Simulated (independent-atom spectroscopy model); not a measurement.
Electron backscattering and penetration of RhO₂F₆

Material: RhO₂F₆, density 3.56 g/cm³ (from a cell in the Crystallography Open Database). Monte Carlo simulation with 6000 electron tracks, free-atom Dirac elastic cross sections and the Joy-Luo stopping power; no straggling, secondaries or channelling.

Beam tilt 30° from the normal.

| beam (keV) | backscatter coefficient | mean exit energy / beam energy | depth holding 99 % of tracks (nm) | median deposition depth (nm) | radius holding 90 % of exits (nm) |
| --- | --- | --- | --- | --- | --- |
| 3 | 0.25 | 0.65 | 110 | 35 | 65 |
| 7 | 0.26 | 0.67 | 430 | 140 | 260 |
| 15 | 0.26 | 0.67 | 1500 | 490 | 950 |

Run: 0.48 s of CPU time on 1 thread of Intel(R) Xeon(R) Processor @ 2.60GHz (shared host), peak memory 0.87 GiB.
